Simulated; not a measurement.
**SiC with nitrogen replacing Si: what each run costs**

SiC with nitrogen replacing Si, cell charge +1. Cell: 54 atoms, space group F-43m, a = 9.245 Å, b = 9.245 Å, c = 9.245 Å, α = 60.00°, β = 60.00°, γ = 60.00°.

All runs are DFT with the program on 1 thread of Arm Neoverse V1 (aarch64; 8 cores open to the job, memory cap 3.0 GiB, no GPU), a shared host.

**Question.** Rank the runs by wall time, shortest first.
A. single point at relaxed positions, r2SCAN, 500 eV, 3×3×3 k-points, smearing 0.01 eV
B. single point, PBE, 420 eV, 3×3×3 k-points, smearing 0.01 eV
C. relaxation of the ions, PBE, 420 eV, 3×3×3 k-points, smearing 0.01 eV

**Answer.** B (72 s, 0.99 GiB), A (2.4 min, 2.2 GiB), C (3.7 min, 1.1 GiB).
